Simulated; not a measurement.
# TaRu (Cmmm): single point with PBEsol

Aim: the single point of TaRu with PBEsol.

All numbers are computed with an electronic-structure code; they aren't measurements. Logs are shortened: lines on timing, memory, paths and dates and some standing lists are left out, and cuts for length are marked.

**1. The cell of the first run**

The structure is orthorhombic, space group Cmmm (No. 65). The conventional cell has a = 3.308 Å, b = 4.683 Å, c = 4.162 Å, α = 90.00°, β = 90.00°, γ = 90.00°. Ta (site symmetry mmm) is surrounded by 4 Ru at 2.66 Å and 4 Ta at 2.87 Å. Ru (site symmetry mmm) is surrounded by 4 Ta at 2.66 Å and 4 Ru at 2.87 Å.

The cell comes from a database or a generator and needn't be the stable form of this composition.

**2. Single point, PBEsol (strain_shear_xy = 0)**

File input.yaml:

```yaml
crystal:
  lattice:
    - [1.654122, -2.341613, 0.0]
    - [1.654122, 2.341613, 0.0]
    - [0.0, 0.0, 4.162423]
  atoms:
    - { symbol: Ta, position: [0.5, 0.5, 0.5] }
    - { symbol: Ru, position: [0.0, 0.0, 0.0] }
kpoints:
  mp_grid: { grid: [10, 10, 7] }
scf:
  occupations: { method: fermi_dirac, width: 0.05 }
hamiltonian:
  xc: pbesol
  pseudopotentials: { kind: all_electron, lapw: { basis_error: 0.001 } }
output:
  forces: true
  stress: true
  eigenvalues: true
```

Potentials or basis: all-electron LAPW, scalar-relativistic.

Command:

```console
$ dft run input.yaml --threads 1 --pin off --max-ram 3072MiB --backend cpu --events-out ev --progress --plain --runs-dir out
```

Log:

```text
Warning: RAYON_NUM_THREADS=1 ignored (pool sized by the plan → 1); use --threads N
LAPW: plane waves up to 8.814 Å⁻¹, error target 1.0e-3 eV per atom; small_component_spin mean_spin; Ru in spheres of 1.293 Å, 32 of its electrons in bands, Dirac shells []; Ta in spheres of 1.365 Å, 43 of its electrons in bands, Dirac shells [] (how accurate: hamiltonian.pseudopotentials.lapw.basis_error, Limitations)
Engine: dft, aarch64-unknown-linux-gnu
Pseudopotentials: kind: all_electron
Pseudopotential: Ta, LAPW, valence charge 43, lapw/all_electron/scalar/gaussian/Ta, Koelling and Harmon's equation, gaussian nucleus
Pseudopotential: Ru, LAPW, valence charge 32, lapw/all_electron/scalar/gaussian/Ru, Koelling and Harmon's equation, gaussian nucleus
Functional definition: PBEsol
  exchange = pbesol_x
  correlation = pbesol_c
Crystal: 2 atoms, lattice volume = 32.245 Å³
Basis set: ecut = 295.97997008523873 eV, 361 PW (Γ), exchange–correlation at level 2
Bands: 45, of which v1, the nominal top of the filled ones, is band 38 counted from 1 (37 counted from 0)
Symmetry: 8 space group operations
Space group: Cmmm (ITA 65), of the structure as read, at distance tolerance 3.2e-5 Å
k-points: 124 of 700
Non-local potential: Ta, projectors of the file, none
Non-local potential: Ru, projectors of the file, none
Initial density: superposition of atomic densities (chi_scale 0.1, normalization cell, long waves kept (reshape's long-wave potential 0.00 eV rms))
Initial wavefunctions: plane waves of lowest kinetic energy (no species holds an atomic orbital)
Functional: x = pbesol(κ = 0.804, μ = 0.12345679012345678), c = pbesol(β = 0.046)
iter 1 solved again at ethr=4.64e-3 eV; its pass at ethr=1.00e-1 eV (dr2=3.48e0 eV) is discarded
SCF iter   1: F=—  HF=-547677.877608 eV  |F-HF|=—  |Δ(HF+E_count)|=         —  Δρ=7.75e-2  dr2=3.48e0  ethr=4.64e-3  ⟨swp⟩=2.0  Hψ=33213  notcnv=0
preconditioner: auto → Kerker (q_TF=auto, 3.140 Å⁻¹)  [metal: Δε(μ)=0.019 eV  Ē_g=20.964 eV  σ=0.050 eV  W_gap=0.09  n_scr=22 (ndim 8)  ℏωp=37.6 eV  f_vac=0.000  D(μ)=1.91/eV (n_scr^D=22)]
SCF iter   2: F=—  HF=-547678.355867 eV  |F-HF|=—  |Δ(HF+E_count)|=   4.78e-1  Δρ=9.34e-2  dr2=7.32e0  ethr=4.64e-3  ⟨swp⟩=2.1  Hψ=15808  notcnv=0
SCF iter   3: F=—  HF=-547676.715357 eV  |F-HF|=—  |Δ(HF+E_count)|=    1.64e0  Δρ=2.88e-2  dr2=5.28e-1  ethr=4.64e-3  ⟨swp⟩=2.0  Hψ=15376  notcnv=0
iter 4 solved again at ethr=3.26e-5 eV; its pass at ethr=7.04e-4 eV (dr2=2.45e-2 eV) is discarded
SCF iter   4: F=—  HF=-547676.600473 eV  |F-HF|=—  |Δ(HF+E_count)|=   1.15e-1  Δρ=7.80e-3  dr2=2.45e-2  ethr=3.26e-5  ⟨swp⟩=2.0  Hψ=28501  notcnv=0
SCF iter   5: F=—  HF=-547676.586657 eV  |F-HF|=—  |Δ(HF+E_count)|=         —  Δρ=6.24e-3  dr2=1.78e-2  ethr=3.26e-5  ⟨swp⟩=2.0  Hψ=16486  notcnv=0
the basis was enlarged: its passes take 533.2 KiB over the memory plan, 1 of 1 planned eigensolver slots
SCF iter   6: F=—  HF=-547676.590932 eV  |F-HF|=—  |Δ(HF+E_count)|=   4.28e-3  Δρ=4.13e-3  dr2=6.61e-3  ethr=2.37e-5  ⟨swp⟩=2.0  Hψ=16259  notcnv=0
SCF iter   7: F=—  HF=-547676.586461 eV  |F-HF|=—  |Δ(HF+E_count)|=   4.47e-3  Δρ=2.10e-3  dr2=2.29e-3  ethr=8.82e-6  ⟨swp⟩=2.0  Hψ=16234  notcnv=0
SCF iter   8: F=—  HF=-547676.585811 eV  |F-HF|=—  |Δ(HF+E_count)|=   6.50e-4  Δρ=5.61e-4  dr2=1.25e-4  ethr=3.06e-6  ⟨swp⟩=2.0  Hψ=16456  notcnv=0
SCF iter   9: F=—  HF=-547676.585786 eV  |F-HF|=—  |Δ(HF+E_count)|=   2.59e-5  Δρ=1.59e-4  dr2=1.16e-5  ethr=1.67e-7  ⟨swp⟩=2.0  Hψ=16486  notcnv=0
SCF iter  10: F=—  HF=-547676.585790 eV  |F-HF|=—  |Δ(HF+E_count)|=   4.40e-6  Δρ=2.07e-4  dr2=3.92e-5  ethr=1.54e-8  ⟨swp⟩=2.0  Hψ=16486  notcnv=0
SCF iter  11: F=—  HF=-547676.585784 eV  |F-HF|=—  |Δ(HF+E_count)|=   6.25e-6  Δρ=3.09e-5  dr2=8.72e-7  ethr=1.54e-8  ⟨swp⟩=2.0  Hψ=16486  notcnv=0
SCF iter  12: F=—  HF=-547676.585784 eV  |F-HF|=—  |Δ(HF+E_count)|=   9.37e-8  Δρ=1.35e-5  dr2=1.38e-7  ethr=1.16e-9  ⟨swp⟩=2.0  Hψ=16486  notcnv=0
SCF iter  13: F=-547676.585784 eV  HF=-547676.585784 eV  |F-HF|=3.60e-8  |Δ(HF+E_count)|=   1.32e-8  Δρ=5.10e-6  dr2=2.10e-8  ethr=1.83e-10  ⟨swp⟩=2.0  Hψ=16486  notcnv=0
SCF 1 converged in 13 iterations: F = -547676.585784 eV  dr2 = 2.10e-8
SCF converged after 13 iterations
Free energy (F): -547676.585784 eV
Harris-Foulkes:  -547676.585784 eV  (|F-HF|=3.60e-8)
Internal energy: -547676.566063 eV  (E = F + TS)
E sigma→0 (E₀):  -547676.575923 eV
Entropy (-TS):   -0.019721 eV (-9.860 meV/atom)
Fermi energy:    24.779461 eV
--- Per-component energies (eV) ---
  E_band       = -9084.617829
  E_kinetic    = 601885.268246
  E_xc         = -12074.421260
  E_electrostatic = -1137487.413049  (all electrons and nuclei)
  E_smearing   = -0.019721  (= −TS)
  E_closure    = 0.000000  (closes the sum)
  E_atoms      = -547655.755643  (free atoms, spherical and without spin; not in F)
  Σ components = -547676.585784   (vs F -547676.585784, Δ=0.00e0)
  Basis errors (estimates in eV, not in F): energy 3.0e-4 per atom: plane waves 2.5e-4 (1.3e-4 summed), levels above the bands 2.3e-90, relativity 3.6e-8, radial functions 4.7e-5, core shells 1.0e-7; eigenvalues (radial functions only) 1.5e-6; not estimated: angular momenta, meshes, grids; target (lapw.basis_error) 1.0e-3; muffin-tin radii Ru 1.293 Å, Ta 1.365 Å
--- Forces (eV/Å), atoms counted from 1 ---
  atom   1  Ta    -0.00000000    -0.00000000     0.00000000
  atom   2  Ru    -0.00000000     0.00000000     0.00000000
  max |Σ_I F_I| component: 5.82e-30 eV/Å
--- Stress (GPa, compression-positive) ---
       -7.669731       0.000000       0.000000
        0.000000     -10.154683      -0.000000
        0.000000      -0.000000      -8.261288
  P = ⅓ Tr σ = -8.6952 GPa (-86.952 kbar)
--- Band table (eV; the first three rows and the last of 124) ---
  k-point 0: bands = ["-418.3888", "-418.3535", "-418.3025", "-370.0282", "-370.0050", "-370.0000", "-244.7441", "-244.7065", "-244.6968", "-244.6778", "-244.6481", "-191.8080", "-191.8075", "-191.7793", "-191.7780", "-191.7686", "-47.8017", "-43.0692", "-17.9279", "-17.7195", "-17.5504", "-9.6342", "-9.2150", "-9.0720", "5.1085", "5.1303", "5.1354", "5.1377", "5.1443", "5.1492", "5.2017", "16.5661", "19.3319", "21.1404", "22.1191", "23.1764", "24.4497", "24.4736", "25.7679", "27.2490", "28.3147", "28.4999", "30.8091", "35.8913", "37.3957"]
  k-point 1: bands = ["-418.3888", "-418.3535", "-418.3025", "-370.0282", "-370.0050", "-370.0000", "-244.7441", "-244.7065", "-244.6968", "-244.6778", "-244.6481", "-191.8080", "-191.8075", "-191.7793", "-191.7780", "-191.7686", "-47.8014", "-43.0697", "-17.9223", "-17.7185", "-17.5503", "-9.6498", "-9.2185", "-9.0718", "5.1081", "5.1302", "5.1352", "5.1377", "5.1438", "5.1487", "5.2015", "16.8211", "19.4412", "21.2300", "22.3367", "23.2571", "24.3059", "24.4186", "25.2101", "26.9197", "28.1046", "28.4013", "30.0983", "36.2866", "37.9899"]
  k-point 2: bands = ["-418.3888", "-418.3535", "-418.3025", "-370.0282", "-370.0050", "-370.0000", "-244.7441", "-244.7065", "-244.6968", "-244.6778", "-244.6481", "-191.8080", "-191.8075", "-191.7793", "-191.7780", "-191.7686", "-47.8008", "-43.0710", "-17.9095", "-17.7162", "-17.5502", "-9.6849", "-9.2264", "-9.0715", "5.1071", "5.1301", "5.1349", "5.1378", "5.1424", "5.1475", "5.2011", "17.5237", "19.6607", "21.4688", "22.9335", "23.4496", "23.8986", "24.0801", "24.3502", "26.0173", "27.6950", "28.1968", "28.6215", "37.3412", "39.3970"]
  k-point 123: bands = ["-418.3888", "-418.3535", "-418.3025", "-370.0282", "-370.0050", "-370.0000", "-244.7441", "-244.7065", "-244.6968", "-244.6778", "-244.6481", "-191.8080", "-191.8075", "-191.7793", "-191.7780", "-191.7686", "-47.7490", "-42.9738", "-17.9190", "-17.8692", "-17.8389", "-10.0509", "-9.6368", "-9.5362", "5.1016", "5.1281", "5.1308", "5.1351", "5.1425", "5.1692", "5.1856", "20.5968", "20.9397", "20.9589", "22.1332", "22.5078", "23.8954", "25.2375", "25.9323", "26.6697", "31.2196", "31.3814", "32.3660", "33.2169", "35.0967"]
```

Wall time 77 s (1 thread of Arm Neoverse V1, shared host); peak memory 0.66 GiB.

What came out:

* Free energy: -547676.5858 eV
* Pressure: -8.7 GPa
* Band gap on the k mesh: none (metal or under the smearing width)

Stress tensor (GPa, compression positive):
```
 -7.67   0.00   0.00
  0.00 -10.15   0.00
  0.00   0.00  -8.26
```
